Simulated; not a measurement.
## Why doesn't this Ru calculation finish?

We look at Ru: a measured crystal structure (space group P6_3/mmc), with 2 atoms per cell. Source: COD entry 9017842, which need not be the ambient phase.

Method: DFT, PBE, PAW, plane waves, scalar-relativistic.

```yaml
crystal:
  lattice:
    - [2.70579933, 0.0, 0.0]
    - [-1.35289967, 2.34329096, 0.0]
    - [0.0, 0.0, 4.2819]
  atoms:
    - { symbol: Ru, position: [0.33333333, 0.66666667, 0.25] }
    - { symbol: Ru, position: [0.66666667, 0.33333333, 0.75] }
hamiltonian:
  xc: pbe
  pseudopotentials: { kind: paw }
basis:
  ecutwfc: 420
kpoints:
  mp_grid: { grid: [11, 11, 6] }
scf:
  occupations: { method: fermi_dirac, width: 0.05 }
  lower_state_search: "off"
  algorithm: density_mixing
  max_iter: 60
  mixing: { algorithm: anderson, ndim: 1, beta: 0.05, preconditioner: none }
output:
  forces: true
  stress: true
```

The starting density is a sum of atomic densities corrected by a trained network, so it is already close to self-consistency.

Command:
```sh
dft run input.yaml --threads 2 --pin off --max-ram 5120MiB --backend cpu --events-out ev --progress --plain --runs-dir out
```

Time: 3.4 s on 2 threads of Arm Neoverse V1, on a shared host, peak memory 0.26 GiB.

```csv
iteration,Harris–Foulkes energy + 11758 (eV),density residual (eV)
1,0.6352,2.28e-03
2,0.6344,2.08e-03
3,0.6341,1.88e-03
4,0.6339,1.70e-03
5,0.6336,1.54e-03
6,0.6334,1.39e-03
12,0.6326,7.61e-04
17,0.6322,4.63e-04
22,0.6319,2.82e-04
28,0.6317,1.56e-04
33,0.6316,9.51e-05
39,0.6316,5.26e-05
44,0.6316,3.21e-05
49,0.6316,1.96e-05
55,0.6316,1.09e-05
56,0.6316,9.84e-06
57,0.6316,8.92e-06
58,0.6316,8.08e-06
59,0.6316,7.33e-06
60,0.6316,6.64e-06
```

The run ends with: did not converge after 60 iterations: dr2 = 6.64e-6 (threshold 1.00e-7), under the density mixer `anderson` [...]

Task: What is the cause, and what cures it?

Result: The residual is still falling at the end, but too slowly: by 2.5 decades in 60 iterations (from 2.3e-03 to 6.6e-06 eV); the run has run out of iterations. The setting at fault is “linear mixing, β 0.05, no preconditioner”: with the default settings (MSR1 mixing, preconditioner none) the same cell converges in 6 iterations, with no gap on the k-mesh. With simple mixing and a small β each step removes only a small part of the error. Changes that cure it: iteration limit raised to 200 (103 iterations); β raised to 0.5 (9 iterations). No help: Kerker preconditioner added (still too slow, last residual 2e-05 eV).
